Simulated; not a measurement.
AlAs: from supercell energies to defect levels (H interstitial)

Method: DFT PBE, scalar-relativistic, plane waves, PAW. Settings: 420 eV cutoff, 2×2×2 k-mesh, shifted by half a step, Gaussian smearing of 0.01 eV, collinear spin in charge 0 alone.

Host crystal, relaxed:

```
Al As
1.0
     4.04165    0.00000    0.00000
    -2.02083    3.50017    0.00000
     0.00000    0.00000    6.64117
Al As
2 2
Direct
  0.33333 0.66667 0.00070
  0.66667 0.33333 0.50070
  0.33333 0.66667 0.37530
  0.66667 0.33333 0.87530
```

The H interstitial was set at (0.000, 0.000, 0.179) of the host cell, in a supercell of 48 sites (1127 Å³), relaxed at fixed cell in each charge q. In charges +1, 0, -1 some atom moved by up to 1.8 Å, so the relaxed defect can differ in kind from the start: near the site, 3 Al at 2.62 Å, 3 As at 2.67 Å, 3 As at 3.08 Å became 3 As at 2.28 Å, 3 Al at 2.48 Å (charge +1); 3 Al at 2.26 Å, 3 As at 2.67 Å (charge 0); 3 Al at 2.06 Å (charge -1). The host's Kohn–Sham gap is 1.70 eV and its static dielectric constant 11.5 (mean). For each charge: the supercell's free energy over the neutral one with q electrons exchanged at the valence band top, F(q) − F(0) + qE_v; the image-charge term; and the term that aligns the potential far from the defect with the host's.

| q | F(q) − F(0) + qE_v (eV) | image charge (eV) | alignment (eV) |
| --- | --- | --- | --- |
| +1 | -0.278 | 0.171 | -0.010 |
| 0 | 0.000 | 0.000 | 0.000 |
| -1 | -0.091 | 0.171 | -0.043 |

Task: Add the terms and find the levels between neighbouring charges, ε(q/q′) = [A(q′) − A(q)]/(q − q′), with and without the two corrections.

Result: A(q): -0.117 eV for +1, 0.000 eV for 0, 0.038 eV for -1.
```tsv
level	corrected (eV over E_v)	uncorrected (eV)
(+1/0)	0.12	0.28
(0/-1)	0.04	-0.09
```

As a check, a point charge in a simple cubic cell of this volume has q²αe²/(2εL) = 0.171 q² eV (e² = 14.40 eV Å, α = 2.837, L = 10.41 Å); the shape of the real cell and the anisotropy of ε can change it somewhat. The term grows as q², so it pushes donor levels down and acceptor levels up.

Task: Which of these charges is lowest with the Fermi level at the valence band top, at mid-gap and at the conduction band bottom?

Result: The line A(q) + qE_F that lies lowest gives the charge: +1 at E_F = 0.00 eV, -1 at E_F = 0.85 eV, -1 at E_F = 1.70 eV. The level (+1/0) lies above (0/-1), so charge 0 is never the lowest: a negative-U pattern, with a direct (+1/-1) level at 0.08 eV. Charges beyond those computed could lie lower near the band edges.

Task: The neutral defect forms at 1.89 eV with atoms taken from and returned to the elements. What are the formation energies at those three Fermi levels, and what share of sites would hold the defect at 1200 K with E_F at mid-gap, if the host still stood at that temperature?

Result: E_f = E_f(0) + A(q) + qE_F = 1.77, 1.08, 0.23 eV. In the dilute limit the share is exp(−E_f/k_BT) = exp(−1.079/0.1034) = 2.9×10⁻⁵, leaving out degeneracy and vibrational entropy. This is the H-rich limit; a poorer supply of H, or a competing compound of it, raises E_f. The small cell and the narrow Kohn–Sham gap leave errors of tenths of an eV or more, which change the share by orders of magnitude.

Cost: 7 of the runs behind this needed 1.9 s to 7.9 min of wall time each (median 60 s), on 1 to 4 threads of Arm Neoverse N1 or virtual AMD Turin (Zen 5), where recorded. Of these: PBE single point (48 atoms), 60 s on 4 threads; PBE relaxation (3 runs, 49 atoms), 1.9 to 7.9 min each on 4 threads. Launch command of the longest: `dft run input.yaml --threads 4 --pin off --max-ram 10240MiB --backend cpu --events-out ev --progress --plain --runs-dir out`. Each time covers all that its run computed. Some machines were shared with other jobs. The program was a development build.
